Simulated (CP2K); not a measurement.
# TiRh under changes of volume

One of the cells (14.955 Å³/atom); the others are scaled copies at fixed shape and fractional positions:

```xyz
2
Lattice="2.9880 0.0000 0.0000 0.0000 2.9880 0.0000 0.0000 0.0000 3.3500" Properties=species:S:1:pos:R:3 pbc="T T T"
Rh    0.0000    0.0000    0.0000
Ti    1.4940    1.4940    1.6750
```

- Program: CP2K 2026.2
- Functional: PBEsol
- Potentials or basis: POTENTIAL_UZH Rh GTH-PBE-q17, Ti GTH-PBE-q12; TZVP-MOLOPT-PBE-GTH basis
- Density cutoff: 6123 eV
- k mesh: 9 × 9 × 8
- Occupations: fermi-dirac, width 0.05 eV
- Spin: no spin polarisation

```tsv
volume (Å³/atom)	energy over the lowest point (meV/atom)	pressure (GPa)
14.057	?	?
14.356	0.42	2.5
14.656	0.00	-1.9
14.955	7.32	-5.8
15.254	21.58	-9.3
15.553	42.03	-12.4
15.852	68.02	-15.2
```

Task: What does the run at 14.057 Å³/atom give?

Result: Energy over the lowest point 9.52 meV/atom; pressure 7.4 GPa.

Worked out: A Birch-Murnaghan fit of order 3 (a polynomial in V^(-2/3)) to the other rows has its minimum at 14.52 Å³/atom with B0 = V·E''(V) = 212 GPa and B' = 4.4 at fixed shape and positions, which overstates the stiffness. It gives 9.52 meV/atom at 14.057 Å³/atom, against the run's 9.52, and -dE/dV = 7.4 GPa, against 7.4.

Energies are extrapolated to zero smearing.

Caveats: the potentials were made for another functional, which shifts forces and pressure; the basis of atomic orbitals isn't converged, which shifts pressures, moduli and gaps.

Cost: 7 timed runs behind this (PBEsol single point; inputs of 2 atoms) took 96 s to 2 min of wall time each (median 1.8 min), on one thread of Intel Xeon Platinum 8488C (Sapphire Rapids). Launch command: `OMP_NUM_THREADS=1 cp2k.psmp -i tirh_eos.inp -o tirh_eos.out`. The hosts were shared with other jobs.
